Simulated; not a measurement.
**ScAs: stiffness from a series of strains**

```xyz
2
Lattice="0.0000 2.7435 2.7435 2.7435 0.0000 2.7435 2.7435 2.7435 0.0000" Properties=species:S:1:pos:R:3 pbc="T T T"
Sc    0.0000    0.0000    0.0000
As    2.7435    2.7435    2.7435
```

Atom numbers follow the list: Sc1, As2.

The cell comes from COD entry 9008711, which wasn't checked; take it as a given geometry. It differs from other determinations.

Method: DFT, LDA, all-electron LAPW, scalar-relativistic.

The runs use a Γ-centred 10×10×10 k mesh, Fermi–Dirac smearing of 0.03 eV, basis error target 0.5 meV/atom, no spin polarisation.

The strain is applied along the Cartesian axes of the cell as listed (the other components stay zero). Fractional coordinates are held (clamped ions).

σ is the change of stress from the unstrained cell, whose pressure is -6.31 GPa (positive in compression); in σ tension is positive, so slopes are stress–strain coefficients at that pressure. In a metal the k mesh adds noise.

Only quantities that a quadratic follows smoothly over the whole series are listed; rougher ones are left out.

| εzz | σzz (GPa) | σxx (GPa) |
| --- | --- | --- |
| -0.0200 | -3.72 | -0.57 |
| -0.0100 | -1.74 | -0.28 |
| 0.0000 | 0.00 | 0.00 |
| 0.0200 | 2.84 | 0.53 |

Question: Fit the series and read off the stiffness at zero strain.

Answer: Least-squares fits y = p0 + p1 x + p2 x² to the rows give σzz (GPa): p1 = 164, p2 = -1100; σxx (GPa): p1 = 27.5, p2 = -50. So C11 = 164 GPa and C12 = 27 GPa, which gives B = (C11 + 2 C12)/3 = 73 GPa.

Question: One run, at εzz = 0.0100, is withheld. Predict its row.

Answer: The fits give 1.53, 0.27; the run gave 1.52, 0.27.

Time and hardware: 5 timed runs behind this (inputs of 2 atoms) took 21 to 24 s of wall time each (median 22 s), on one thread of Arm Neoverse V2. Launch command: `dft run input.yaml --threads 1 --pin off --max-ram 3072MiB --backend cpu --events-out ev --progress --plain --runs-dir out`. The hosts were shared, and the program was a development build.
